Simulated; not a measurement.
Sr on a Zn site in ZnSe

All numbers are calculated (PBE, no spin polarisation, no spin-orbit coupling; PAW set soft_2, 420 eV, k-mesh 2×2×2 shifted by half a step), not measured.

The relaxed host crystal (Kohn–Sham gap 1.15 eV):

```cif
data_structure
_symmetry_space_group_name_H-M 'P 1'
_symmetry_Int_Tables_number 1
_cell_length_a 4.0530
_cell_length_b 4.0530
_cell_length_c 4.0530
_cell_angle_alpha 60.000
_cell_angle_beta 60.000
_cell_angle_gamma 60.000
_cell_volume 47.08
loop_
_atom_site_label
_atom_site_type_symbol
_atom_site_fract_x
_atom_site_fract_y
_atom_site_fract_z
_atom_site_occupancy
Zn1 Zn 0.00000 0.00000 0.00000 1
Se1 Se 0.75000 0.75000 0.75000 1
```

Supercell of 32 atoms, rows of the matrix [[-1,3,-1],[3,-1,-1],[-1,-1,-1]] times the cell vectors; Sr on a Zn site at (0.000, 0.000, 0.000) in fractions of the cell above. Atoms are relaxed at the host's cell.

**Question.** How does the lattice relax around the defect, and where do the electrons go?

**Answer.** Distances from the Sr atom (Å), by shell of the perfect crystal:

```csv
shell,perfect crystal,"relaxed, charge 0"
4 Se,2.48,2.87
```

```json
{"charge": "0", "gap of the cell on the mesh (eV)": "2.90", "carriers": "none in the bands"}
```

On this mesh the host's own supercell has a gap of 2.97 eV.

Formation energy of the neutral defect: -1.15 eV, taking atoms from and to the elements' standard states (no corrections for gases), so it belongs to those chemical potentials alone.

A negative value doesn't mean that the atoms enter by themselves: with the elements as reservoirs, compounds of them would form first.

Caveats: semilocal functionals make gaps too small, which shifts levels too; small supercell, so energies and levels can be off by tenths of an eV; the atoms kept the symmetry of the start, so a distorted state could lie lower.

Cost: 4 of the runs behind this (inputs of 2 to 32 atoms) needed 1.2 to 54 s of wall time each, on 8 threads of Arm Neoverse V1. For example: PBE cell relaxation (2 atoms), 2 s; PBE single point (32 atoms), 13 s; PBE relaxation (32 atoms), 54 s. Launch command: `dft run input.yaml --threads 8 --pin off --max-ram 16384MiB --backend cpu --events-out ev --progress --plain --runs-dir out`. Each time covers all that its run computed. The machines were shared with other jobs. The program was a development build.
